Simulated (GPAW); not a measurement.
# Cl in GPAW: the effect of target pressure

Crystal: Cl.

```
CELL_PARAMETERS angstrom
3.14500 -2.25000 0.00000
3.14500 2.25000 0.00000
0.00000 0.00000 8.21000
ATOMIC_POSITIONS crystal
Cl 0.37000 0.63000 0.40000
Cl 0.13000 0.87000 0.90000
Cl 0.63000 0.37000 0.60000
Cl 0.87000 0.13000 0.10000
```

Alike in all runs:

```yaml
Program: GPAW 26.7.0
Task: relaxation of cell and atoms
Functional: PBEsol
Potentials_or_basis: PAW data sets generated in the run's folder for this functional
Cutoff: 600 eV
Basis: pw
k_mesh: 5 × 5 × 2
Occupations: fermi-dirac, width 0.05 eV
Spin: no spin polarisation
```

Each run relaxes the cell or the atoms first.

```tsv
target pressure	target pressure	relaxed volume (Å³/atom)	gap on the mesh (eV)
0 GPa	-	26.29	2.02
2 GPa	2 GPa	22.16	1.96
5 GPa	5 GPa	20.02	1.87
10 GPa	10 GPa	18.13	1.77
20 GPa	20 GPa	?	?
```

Question: What does the run with target pressure 20 GPa give?

Answer: Relaxed volume 16.08 Å³/atom; gap on the mesh 1.64 eV.

Worked out: In Murnaghan's law V^(-B') rises as a straight line in P. The other rows fit best with B' = 6.3, V0 = 26.30 Å³/atom and B0 = 7 GPa, which gives 16.38 Å³/atom at 20 GPa, against the run's 16.08. A parabola through the other rows of the gap on the mesh, of slope 0.00278 eV per GPa there, extrapolates to 1.70 eV, against the run's 1.64.

Caveats: the real-space grid changes only in steps as the cell moves; an odd mesh through Γ misses points on the zone boundary, where band edges often lie; the volume moved by over 15 % at a fixed basis, so the end points are rough (some runs).

Run times: 5 timed runs behind this (PBEsol cell relaxation; inputs of 4 atoms) took 8.6 to 12 min of wall time each (median 9 min), on one thread of Arm Neoverse V1. The hosts were shared with other jobs, which can slow a run.
